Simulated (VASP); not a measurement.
Crystal: Co2As.

```xyz
3
Lattice="3.9156 0.0000 0.0000 -1.9578 3.3910 0.0000 0.0000 0.0000 2.7605" Properties=species:S:1:pos:R:3 pbc="T T T"
As    0.0000    0.0000    1.3802
Co    0.0000    2.2607    1.3802
Co    1.9578    1.1303    0.0000
```

The cell comes from a database or a generator and needn't be the stable form of this composition.

| Item | Value |
| --- | --- |
| Program | VASP 6.6.1 |
| Task | relaxation of cell and atoms |
| Functional | revPBE |
| Dispersion | D3 |
| Potentials or basis | VASP PAW PBE potentials, release 64 (As, Co) |
| Cutoff | 600 eV |
| k mesh | 6 × 6 × 7 |
| Occupations | fermi-dirac, width 0.05 eV |
| Spin | collinear spin, ferromagnetic start |
| Starting moments | [0.0, 2.0, 2.0] μB |

At the start: pressure -6.8 GPa; volume 12.22 Å³/atom.

**Question.** How do energy, volume and symmetry change on relaxing?

**Answer.** Over 9 steps the energy falls by 11.1 meV/atom and the volume is 11.73 Å³/atom (-4.0 %); space group P-6m2 (No. 187, to 0.05 Å); moment 1.51 μB per cell.

Step by step:
| step | energy change (eV) | largest force (eV/Å) | pressure (GPa) | volume (Å³) |
| --- | --- | --- | --- | --- |
| 1 | 0.0000 | 0.0000 | -6.82 | 36.65 |
| 2 | -0.0005 | 0.0000 | 8.03 | 33.96 |
| 3 | -0.0312 | 0.0000 | -0.07 | 35.26 |
| 4 | -0.0312 | 0.0000 | 0.12 | 35.23 |
| 5 | -0.0331 | 0.0000 | 0.05 | 35.16 |
| 6 | -0.0332 | 0.0000 | 0.21 | 35.14 |
| 7 | -0.0332 | 0.0000 | 0.17 | 35.14 |
| 8 | -0.0332 | 0.0000 | 0.12 | 35.14 |
| 9 | -0.0332 | 0.0000 | -0.06 | 35.19 |

Final structure:
```cif
data_structure
_symmetry_space_group_name_H-M 'P 1'
_symmetry_Int_Tables_number 1
_cell_length_a 3.8765
_cell_length_b 3.8765
_cell_length_c 2.7038
_cell_angle_alpha 90.000
_cell_angle_beta 90.000
_cell_angle_gamma 120.000
_cell_volume 35.19
loop_
_atom_site_label
_atom_site_type_symbol
_atom_site_fract_x
_atom_site_fract_y
_atom_site_fract_z
_atom_site_occupancy
As1 As 0.00000 0.00000 0.50000 1
Co1 Co 0.33333 0.66667 0.50000 1
Co2 Co 0.66667 0.33333 0.00000 1
```

Caveat: the PAW data sets were made with another functional, which shifts forces and pressure a little; pairwise dispersion overbinds metals, which lowers pressure and volume.

The revPBE+D3 cell relaxation behind this (3 atoms in its input) took 2.5 min of wall time on one MPI rank of Intel Xeon 6975P-C (Granite Rapids). Command: `mpirun -np 1 vasp_std > vasp.out`. The host was shared with other jobs.
